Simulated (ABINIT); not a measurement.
# KBr (Fm-3m) in ABINIT: settings compared, part 2 of 2

ABINIT 10.8.3 (patched build). Earlier steps stand in the parts before.

**3. Equation of state, BLYP+D3**

The input, run.abi:

```
ndtset 7
getwfk -1
scalecart1 3*0.9795861087
scalecart2 3*0.9864848297
scalecart3 3*0.9932883884
scalecart4 3*1.0000000000
scalecart5 3*1.0066227096
scalecart6 3*1.0131594038
scalecart7 3*1.0196128224

pp_dirpath "./"
pseudos "Br.GGA_PBE-JTH.xml, K.GGA_PBE-JTH.xml"

acell 3*1.0 Angstrom
rprim
     0.0000000000     3.3000000000     3.3000000000
     3.3000000000     0.0000000000     3.3000000000
     3.3000000000     3.3000000000     0.0000000000
ntypat 2
znucl 35 19
natom 2
typat 1 2
xred
     0.5000000000     0.5000000000     0.5000000000
     0.0000000000     0.0000000000     0.0000000000

ecut 16.0
pawecutdg 32.0

kptopt 1
ngkpt 7 7 7
nshiftk 1
shiftk 0.0 0.0 0.0

ixc -106131
vdw_xc 6

nband 12
occopt 3
tsmear 0.05 eV

nstep 100
tolvrs 1.0e-9

iomode 3
prtwf 1
prtden 0
prteig 0
prtebands 0
enunit 2
```

Potentials or basis: JTH PAW PBE v2.0.

Run with:

```sh
$ abinit run.abi > log 2>&1
```

run.abo:

```text
.Version 10.8.3 of ABINIT
 DATASET    1 : space group Fm -3 m (#225); Bravais cF (face-center cubic)
================================================================================
 Values of the parameters that define the memory need for DATASET  1.
     intxc =       0    ionmov =       0      iscf =      17    lmnmax =      13
     lnmax =       5     mgfft =      32  mpssoang =       3    mqgrid =    3001
     natom =       2  nloc_mem =       2    nspden =       1   nspinor =       1
    nsppol =       1      nsym =      48    n1xccc =       1    ntypat =       2
    occopt =       3   xclevel =       2
       mpw =        1401          nfft =       32768          nkpt =          20
 PAW method is used; the additional fine FFT grid is defined by:
   mgfftf=        45    nfftf =     91125
================================================================================
================================================================================
[... 71 lines left out ...]
 DATASET    7 : space group Fm -3 m (#225); Bravais cF (face-center cubic)
[... 1507 lines left out ...]
                      -0.0000000000E+00 -0.0000000000E+00 -0.0000000000E+00
            fcart5    -0.0000000000E+00 -0.0000000000E+00 -0.0000000000E+00
                      -0.0000000000E+00 -0.0000000000E+00 -0.0000000000E+00
[... 38 lines left out ...]
                       0.0000000000E+00  0.0000000000E+00  0.0000000000E+00
           xangst1     3.2326341587E+00  3.2326341587E+00  3.2326341587E+00
                       0.0000000000E+00  0.0000000000E+00  0.0000000000E+00
           xangst2     3.2553999380E+00  3.2553999380E+00  3.2553999380E+00
                       0.0000000000E+00  0.0000000000E+00  0.0000000000E+00
           xangst3     3.2778516817E+00  3.2778516817E+00  3.2778516817E+00
                       0.0000000000E+00  0.0000000000E+00  0.0000000000E+00
           xangst4     3.3000000000E+00  3.3000000000E+00  3.3000000000E+00
                       0.0000000000E+00  0.0000000000E+00  0.0000000000E+00
           xangst5     3.3218549417E+00  3.3218549417E+00  3.3218549417E+00
                       0.0000000000E+00  0.0000000000E+00  0.0000000000E+00
           xangst6     3.3434260325E+00  3.3434260325E+00  3.3434260325E+00
                       0.0000000000E+00  0.0000000000E+00  0.0000000000E+00
           xangst7     3.3647223139E+00  3.3647223139E+00  3.3647223139E+00
                       0.0000000000E+00  0.0000000000E+00  0.0000000000E+00
             xred      5.0000000000E-01  5.0000000000E-01  5.0000000000E-01
                       0.0000000000E+00  0.0000000000E+00  0.0000000000E+00
 Calculation completed.
```

Hardware: 1 thread of Intel Xeon Platinum 8488C (Sapphire Rapids), shared host.

Results:

```
Equilibrium volume : 40.11 Å³/atom (rough: see the caveat)
Bulk modulus       : 12.2 GPa (rough)
```

Energy against volume, from the lowest point:
```
volume (Å³/atom)  energy (meV/atom)
          33.781              44.98
          34.500              33.33
          35.218              23.43
          35.937              15.24
          36.656               8.86
          37.374               3.75
          38.093               0.00
```

Caveat: pressures at fixed basis lie under the slope of the energies; the minimum lies near or beyond the end of the volumes run; the PAW data sets were made with another functional, which shifts forces and pressure a little.

**4. Band structure, LDA-PZ**

The input, run.abi:

```
ndtset 2

pp_dirpath "./"
pseudos "Br.LDA_PW-JTH.xml, K.LDA_PW-JTH.xml"

acell 4.6669047558 4.6669047558 4.6669047558 Angstrom
rprim
     0.0000000000     0.7071067812     0.7071067812
     0.7071067812     0.0000000000     0.7071067812
     0.7071067812     0.7071067812     0.0000000000
ntypat 2
znucl 35 19
natom 2
typat 1 2
xred
     0.5000000000     0.5000000000     0.5000000000
     0.0000000000     0.0000000000     0.0000000000

ecut 20.0
pawecutdg 40.0

ixc 2

occopt 3
tsmear 0.05 eV

nstep 100

iomode 3
prtwf 0
prteig 0
prtebands 0
prtden1 1

kptopt1 1
ngkpt1 7 7 7
nshiftk1 1
shiftk1 0.0 0.0 0.0
nband1 12
tolvrs1 1.0e-9

iscf2 -2
getden2 1
nband2 18
nbdbuf2 4
tolwfr2 1.0e-11
kptopt2 -9
ndivsm2 6
prteig2 1
prtvol2 -3
kptbounds2
     0.0000000000     0.0000000000     0.0000000000
     0.5000000000     0.0000000000     0.5000000000
     0.5000000000     0.2500000000     0.7500000000
     0.3750000000     0.3750000000     0.7500000000
     0.0000000000     0.0000000000     0.0000000000
     0.5000000000     0.5000000000     0.5000000000
     0.6250000000     0.2500000000     0.6250000000
     0.5000000000     0.2500000000     0.7500000000
     0.5000000000     0.5000000000     0.5000000000
     0.3750000000     0.3750000000     0.7500000000
```

Potentials or basis: JTH PAW LDA v2.0.

Run with:

```sh
$ abinit run.abi > log 2>&1
```

run.abo:

```text
.Version 10.8.3 of ABINIT
 DATASET    1 : space group Fm -3 m (#225); Bravais cF (face-center cubic)
================================================================================
 Values of the parameters that define the memory need for DATASET  1.
     intxc =       0    ionmov =       0      iscf =      17    lmnmax =      13
     lnmax =       5     mgfft =      36  mpssoang =       3    mqgrid =    3001
     natom =       2  nloc_mem =       2    nspden =       1   nspinor =       1
    nsppol =       1      nsym =      48    n1xccc =       1    ntypat =       2
    occopt =       3   xclevel =       1
       mpw =        2087          nfft =       46656          nkpt =          20
 PAW method is used; the additional fine FFT grid is defined by:
   mgfftf=        54    nfftf =    157464
================================================================================
================================================================================

 DATASET    2 : space group Fm -3 m (#225); Bravais cF (face-center cubic)
[... 1494 lines left out ...]
   0.17347    0.22999    0.24192    0.26977    0.30293    0.30921    0.35745    0.36816
   0.37977    0.45537

== END DATASET(S) ==============================================================
================================================================================

 -outvars: echo values of variables after computation  --------
            acell      8.8191718442E+00  8.8191718442E+00  8.8191718442E+00 Bohr
           etotal1    -4.2383667734E+01
            fcart1    -0.0000000000E+00 -0.0000000000E+00 -0.0000000000E+00
                      -0.0000000000E+00 -0.0000000000E+00 -0.0000000000E+00
            rprim      0.0000000000E+00  7.0710678120E-01  7.0710678120E-01
                       7.0710678120E-01  0.0000000000E+00  7.0710678120E-01
                       7.0710678120E-01  7.0710678120E-01  0.0000000000E+00
           strten1     5.4497306916E-05  5.4497306916E-05  5.4497306916E-05
                       0.0000000000E+00  0.0000000000E+00  0.0000000000E+00
           xangst      3.3000000000E+00  3.3000000000E+00  3.3000000000E+00
                       0.0000000000E+00  0.0000000000E+00  0.0000000000E+00
             xred      5.0000000000E-01  5.0000000000E-01  5.0000000000E-01
                       0.0000000000E+00  0.0000000000E+00  0.0000000000E+00
 Calculation completed.
```

Hardware: 1 thread of Intel Xeon Platinum 8488C (Sapphire Rapids), shared host.

Results:

```
Free energy                                           : -1153.3184 eV
Pressure                                              : -1.6 GPa
Band gap on the k mesh                                : 4.03 eV, direct
Band gap along the path                               : 4.03 eV, direct
Valence electrons inside the program's atomic spheres : Br 4.94; K 7.13
```

Levels at the corners of the path, in eV from the valence-band top:
| point | band 5 | band 6 | band 7 | band 8 | band 9 | band 10 | band 11 | band 12 |
| --- | --- | --- | --- | --- | --- | --- | --- | --- |
| Γ | -11.12 | 0.00 | 0.00 | 0.00 | 4.03 | 7.35 | 7.35 | 7.35 |
| X | -11.16 | -0.85 | -0.30 | -0.30 | 5.56 | 6.85 | 9.14 | 9.20 |
| W | -11.03 | -0.62 | -0.62 | -0.57 | 7.10 | 7.10 | 7.96 | 8.72 |
| K | -11.06 | -0.73 | -0.68 | -0.34 | 6.29 | 7.83 | 8.15 | 8.91 |
| Γ | -11.12 | 0.00 | 0.00 | 0.00 | 4.03 | 7.35 | 7.35 | 7.35 |
| L | -10.90 | -1.25 | -0.35 | -0.35 | 6.24 | 7.93 | 9.53 | 9.53 |
| U | -11.06 | -0.73 | -0.68 | -0.34 | 6.29 | 7.83 | 8.15 | 8.91 |
| W | -11.03 | -0.62 | -0.62 | -0.57 | 7.10 | 7.10 | 7.96 | 8.72 |
| L | -10.90 | -1.25 | -0.35 | -0.35 | 6.24 | 7.93 | 9.53 | 9.53 |
| K | -11.06 | -0.73 | -0.68 | -0.34 | 6.29 | 7.83 | 8.15 | 8.91 |

**5. Overview**

| task | level | potentials or basis | cutoff (eV) | fine-grid cutoff | gap on the mesh (eV) | pressure (GPa) |
| --- | --- | --- | --- | --- | --- | --- |
| band structure | revPBE | JTH PAW PBE v2.0 | 435 | 870.764 eV | 4.72 | 1.9 |
| equation of state | BLYP+D3 | JTH PAW PBE v2.0 | 435 | 870.764 eV | - | - |
| band structure | LDA-PZ | JTH PAW LDA v2.0 | 544 | 1088.46 eV | 4.03 | -1.6 |

Alike in all rows: no spin polarisation; cell as given; k mesh 7 × 7 × 7; smearing fermi-dirac 0.05 eV.

Caveats: the PAW data sets were made with another functional, which shifts forces and pressure a little (some runs); pressures at fixed basis lie under the slope of the energies (some runs); the minimum lies near or beyond the end of the volumes run (some runs).

Total energies depend on the potentials used, so only differences within one code and one set of settings carry meaning.
